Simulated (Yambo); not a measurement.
# CdO (P6_3mc) in Yambo: notebook, part 3 of 3

Yambo 5.3.0. Earlier steps stand in the parts before.

## (6) Optical spectrum by the Bethe-Salpeter equation, PBEsol

Contents of bse4.in:

```
optics
bse
bss
rim_cut
RandQpts= 1000000
RandGvec= 50 RL
BSKmod= "HARTREE"
BSEmod= "retarded"
BSSmod= "h"
% BSEQptR
 1 | 1 |
%
% BSEBands
 24 | 30 |
%
BSENGexx= 20 Ry
% BEnRange
 0 | 20 | eV
%
% BDmRange
 0.1 | 0.1 | eV
%
BEnSteps= 200
% BLongDir
 1 | 0 | 0 |
%
BSEprop= "abs"
BSHayTrs= -0.02
```

Contents of scf.in:

```
&CONTROL
  calculation = 'scf'
  prefix = 'pwscf'
  outdir = './tmp'
  pseudo_dir = './pseudo'
/
&SYSTEM
  ibrav = 0
  nat = 4
  ntyp = 2
  ecutwfc = 102
  nbnd = 36
  occupations = 'smearing'
  smearing = 'fd'
  degauss = 0.00367493
  force_symmorphic = .true.
/
&ELECTRONS
  conv_thr = 8d-10
  electron_maxstep = 120
  mixing_beta = 0.5
/
ATOMIC_SPECIES
Cd   112.4140 Cd.upf
O     15.9990 O.upf
CELL_PARAMETERS angstrom
   3.6438946123    0.0000000000    0.0000000000
  -1.8219473062    3.1557053030    0.0000000000
   0.0000000000    0.0000000000    5.7284941100
ATOMIC_POSITIONS crystal
Cd     0.3333333333    0.6666666667    0.9986615200
Cd     0.6666666667    0.3333333333    0.4986615200
O      0.3333333333    0.6666666667    0.3862384800
O      0.6666666667    0.3333333333    0.8862384800
K_POINTS automatic
12 12 6 0 0 0
```

Contents of nscf.in:

```
&CONTROL
  calculation = 'nscf'
  prefix = 'pwscf'
  outdir = './tmp'
  pseudo_dir = './pseudo'
/
&SYSTEM
  ibrav = 0
  nat = 4
  ntyp = 2
  ecutwfc = 102
  nbnd = 56
  occupations = 'smearing'
  smearing = 'fd'
  degauss = 0.00367493
  force_symmorphic = .true.
/
&ELECTRONS
  conv_thr = 1d-08
  diago_full_acc = .true.
  diago_thr_init = 1d-06
/
ATOMIC_SPECIES
Cd   112.4140 Cd.upf
O     15.9990 O.upf
CELL_PARAMETERS angstrom
   3.6438946123    0.0000000000    0.0000000000
  -1.8219473062    3.1557053030    0.0000000000
   0.0000000000    0.0000000000    5.7284941100
ATOMIC_POSITIONS crystal
Cd     0.3333333333    0.6666666667    0.9986615200
Cd     0.6666666667    0.3333333333    0.4986615200
O      0.3333333333    0.6666666667    0.3862384800
O      0.6666666667    0.3333333333    0.8862384800
K_POINTS automatic
6 6 4 0 0 0
```

Potentials or basis: PseudoDojo 0.4.1 SR PBEsol standard.

Run with:

```sh
> OMP_NUM_THREADS=1 pw.x -in scf.in > scf.out
> OMP_NUM_THREADS=1 pw.x -in nscf.in > nscf.out
> cd tmp/pwscf.save; p2y; mv SAVE ../..; cd ../..
> OMP_NUM_THREADS=1 yambo
> OMP_NUM_THREADS=1 yambo -F bse4.in -J bse4 -C bse4_out
```

Yambo's report:

```text
[... sections 02.01 to 02.04 as in the set-up run ...]

[... 5 lines left out ...]
  [X] Bosonic    Temperature                        :  0.258606E-1   300.100    [eV K]
  [X] Finite Temperature mode                       : yes
  [X] El. density                                   :  0.78941E+24 [cm-3]
  [X] Fermi Level                                   :  8.650142 [eV]

  [X] === Gaps and Widths ===
  [X] Conduction Band Min                           :  8.650142 [eV]
  [X] Valence Band Max                              :  8.650142 [eV]
  [X] Filled Bands                                  :  24
  [X] Metallic Bands                                :  25  27
  [X] Empty Bands                                   :   28   56

  [X] === Metallic Characters ===
  [X] N of el / N of met el                         :  52.00000   4.00417
  [X] Average metallic occ.                         :  0.333680

  [WARNING] [X] Metallic system

 [03] Transferred momenta grid and indexing
 ==========================================

 IBZ Q-points                                      :  24
 BZ  Q-points                                      :  144

 K/Q-points units:
 rlu = crystal or reduced units; cc = cartesian coordinates; iku = interal k-units

 Q [ 1]         [rlu]:  0.000000  0.000000  0.000000
 Q [ 2]         [rlu]:  0.000000  0.000000  0.250000
 Q [ 3]         [rlu]:  0.000000  0.000000 -0.500000
 Q [ 4]         [rlu]:  0.76959E-17  0.16667       0.0000
 Q [ 5]         [rlu]:  0.76959E-17  0.16667      0.25000
 Q [ 6]         [rlu]:  0.76959E-17  0.16667     -0.50000
 Q [ 7]         [rlu]:  0.15392E-16  0.33333       0.0000
 Q [ 8]         [rlu]:  0.15392E-16  0.33333      0.25000
 Q [ 9]         [rlu]:  0.15392E-16  0.33333     -0.50000
 Q [10]         [rlu]: -0.23088E-16 -0.50000       0.0000
 Q [11]         [rlu]: -0.23088E-16 -0.50000      0.25000
 Q [12]         [rlu]: -0.23088E-16 -0.50000     -0.50000
 Q [13]         [rlu]:  0.166667  0.166667  0.000000
 Q [14]         [rlu]:  0.166667  0.166667  0.250000
 Q [15]         [rlu]:  0.166667  0.166667 -0.500000
 Q [16]         [rlu]:  0.166667  0.333333  0.000000
 Q [17]         [rlu]:  0.166667  0.333333  0.250000
 Q [18]         [rlu]:  0.166667  0.333333 -0.500000
 Q [19]         [rlu]:  0.333333  0.333333  0.000000
 Q [20]         [rlu]:  0.333333  0.333333  0.250000
 Q [21]         [rlu]:  0.333333  0.333333 -0.500000
 Q [22]         [rlu]: -0.76959E-17 -0.16667      0.25000
 Q [23]         [rlu]: -0.15392E-16 -0.33333      0.25000
 Q [24]         [rlu]: -0.166667 -0.333333  0.250000

 [04] Coloumb potential Random Integration (RIM)
 ===============================================

  [04.01] RIM initialization
  ==========================

[... 61 lines left out ...]
   DIP e/h energy range                             : -1.000000 -1.000000 [eV]
   RL vectors in the sum                            :   9331
   [r,Vnl] included                                 : yes
   Bands ordered                                    : yes
   Direct v evaluation                              : no
   Approach used                                    : G-space v
   Dipoles computed                                 : R V P [G-space]
   Wavefunctions                                    : Perdew, Burke & Ernzerhof SOL(X)+Perdew, Burke & Ernzerhof SOL(C)

  [WARNING] [r,Vnl^pseudo] included in position and velocity dipoles.

  [WARNING] In case H contains other non local terms, these are neglected

 [06] Bethe Salpeter Equation driver
 ===================================

  [06.01] Bethe Salpeter Equation @q1
  ===================================

   [06.01.01] Transition pre-analysis @q1
   ======================================

   [06.01.02] Transition Groups build-up @q1
   =========================================

   [BSK] Transition groups (total):  24
   [BSK] Size (resonant):  1779
   [BSK]         (total):  1779
   [BSK] N. of matrices :  1

   [06.01.03] Loading Dipoles @q1
   ==============================

   [06.01.04] Independent Particles properties @q1
   ===============================================

   [WARNING] The system is a metal but Drude term not included.

   [06.01.05] BSE Kernel @q1 (Resonant EXCHANGE)
   =============================================

   [BSE] Exchange components :   699

   [06.01.06] Main kernel loop
   ===========================

   [WR./bse4//ndb.BS_Q1_CPU_0]-----------------------------------------------------
    Brillouin Zone Q/K grids (IBZ/BZ)                :   24  144   24  144
    RL vectors                                       :   9331 [WF]
    Coulomb cutoff potential                         : none
    Parallel CPUs
    Parallel Roles
    Fragmentation                                    : no
    BS kernel          wavefunctions                 : Perdew, Burke & Ernzerhof SOL(X)+Perdew, Burke & Ernzerhof SOL(C)
    Static diel. fun.  energies                      : Perdew, Burke & Ernzerhof SOL(X)+Perdew, Burke & Ernzerhof SOL(C)
    wavefunctions                                    : Perdew, Burke & Ernzerhof SOL(X)+Perdew, Burke & Ernzerhof SOL(C)
    [K] Identifier                                   :   7721
    [K] Dimension                                    :  1779
    [K] Bands                                        :  24  30
    [K] Exchange                                     : yes [res]
    [K] Correlation                                  : no [res]
    [K] Kernel`s coupling                            : no
    [K] Exchange                                     : no [cpl]
    [K] Correlation                                  : no [cpl]
    [K] W interaction is bare                        : no
    [K] ALDA kernel in R-space                       : no
    [K] RL vectors                                   :   699 [exchange]
    [K] E/h energy range                             : -1.000000 -1.000000 [eV]
    [K] Coupling range                               :  100.0000  100.0000 [o/o]
    [K] Kernel long-range exchange                   : BAR

  [06.02] BSE solver(s) @q1
  =========================

  [06.03] Haydock Solver in the optics basis @q1 using the hermitian scheme
  =========================================================================

  Accuracy (requested)      : -0.020000 [o/o]
  Accuracy (reached)        :  0.010789 [o/o]
  Iterations                :  116
```

Wall time 20 min (1 thread of Intel Xeon at 2.50GHz (Skylake/Cascade Lake), shared host); peak memory 0.31 GiB.

What came out:

- Band gap on the k mesh, mean-field level: none (metal or under the smearing width)

Dielectric function (along the field direction of the input):
```
energy (eV)  real part  imaginary part
       0.30       1.46           23.87
       0.90       4.76            2.19
       1.61       1.48            1.46
       2.31       1.01            1.05
       3.02       2.96            1.02
       3.62       1.20            2.40
       4.32       1.87            0.73
       5.03       1.39            3.57
       5.73       0.87            2.17
       6.33       0.86            0.94
       7.04       1.46            1.11
       7.74       1.03            2.18
       8.44       1.20            3.19
       9.05      -0.03            2.78
       9.75      -1.22            1.21
      10.45      -0.69            0.88
      11.16      -0.02            0.11
      11.76       0.17            0.04
      12.46       0.35            0.02
      13.17       0.46            0.01
      13.87       0.54            0.01
      14.47       0.60            0.01
      15.18       0.65            0.01
      15.88       0.69            0.01
      16.58       0.72            0.00
      17.19       0.74            0.00
      17.89       0.77            0.00
      18.59       0.79            0.00
      19.30       0.81            0.00
      20.00       0.82            0.00
```

Caveat: the intraband (Drude) term of the metal is left out; the ground state has no gap, which makes the many-body step unreliable; spectra need much finer meshes, so this one isn't converged.

## (7) Summary

| task | kernel | cutoff of the response matrix | strength of the long-range kernel | random integration of the Coulomb term | terms kept | gap on the mesh (eV) |
| --- | --- | --- | --- | --- | --- | --- |
| optical spectrum | none (independent particles) | - | - | - | - | none |
| optical spectrum | Hartree (RPA with local fields) | 3 Ry | - | - | - | none |
| optical spectrum | adiabatic LDA | 3 Ry | - | - | - | none |
| optical spectrum | long-range correction | 3 Ry | -0.2 | - | - | none |
| optical spectrum by the Bethe-Salpeter equation | Hartree (RPA with local fields) | 3 Ry | - | yes | resonant and antiresonant, uncoupled | - |

Alike in all rows: level PBEsol; potentials or basis PseudoDojo 0.4.1 SR PBEsol standard; no spin polarisation; cell as given; k mesh 6 × 6 × 4; cutoff (eV) 1388; smearing fermi-dirac 0.05 eV.

Every run on the cell as given and a fine mesh finds a metal.

Caveats: the intraband (Drude) term of the metal is left out; the ground state has no gap, which makes the many-body step unreliable; spectra need much finer meshes, so this one isn't converged; independent-particle spectra lack excitons (some runs); these spectra lack excitons (some runs); the LDA kernel is used on GGA states, which is inconsistent by a few percent (some runs); the long-range kernel's strength is typed, not fitted to the crystal's screening (some runs).

Total energies depend on the potentials used, so only differences within one code and one set of settings carry meaning.
